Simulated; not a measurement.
Crystal: Bi2Pd (Urvantsevite).

```
Bi Pd
1.0
    -1.68100    1.68100    6.49150
     1.68100   -1.68100    6.49150
     1.68100    1.68100   -6.49150
Bi Pd
2 1
Direct
  0.63700 0.63700 0.00000
  0.36300 0.36300 0.00000
  0.00000 0.00000 0.00000
```

Base run:

- Program: an electronic-structure code
- Functional: LDA
- Potentials or basis: built-in PAW
- Cutoff: 420 eV
- Density cutoff: 1680 eV
- k mesh: 8 × 8 × 8
- Occupations: fermi-dirac, width 0.05 eV
- Spin: spin-orbit coupling, no magnetisation

Its results: band gap on the k mesh none (metal or under the smearing width); pressure -2.7 GPa; largest force 0.401 eV/Å.

The run is repeated on the same cell with these changes: functional from LDA to r2SCAN; cutoff from 420 eV to 500 eV; density cutoff from 1680 eV to 2000 eV; k mesh from 8 × 8 × 8 to 11 × 11 × 11. What comes out?

Band gap on the k mesh none (metal or under the smearing width); pressure 2.1 GPa; largest force 0.227 eV/Å.

Several settings changed at once, so the effect can't be laid on one alone.

Caveats: the PAW data sets come from PBE, with cores solved anew for the run's functional, which leaves a small shift of forces and pressure.

Not every run made on this cell is shown here.

Wall times with 3 atoms in the input: LDA band structure with spin-orbit coupling, 1.7 min on 2 threads of Arm Neoverse V2; r2SCAN band structure with spin-orbit coupling, 3.8 min on 2 threads of Arm Neoverse V1. This isn't a like-for-like benchmark. The hosts were shared with other jobs. The program was a development build.
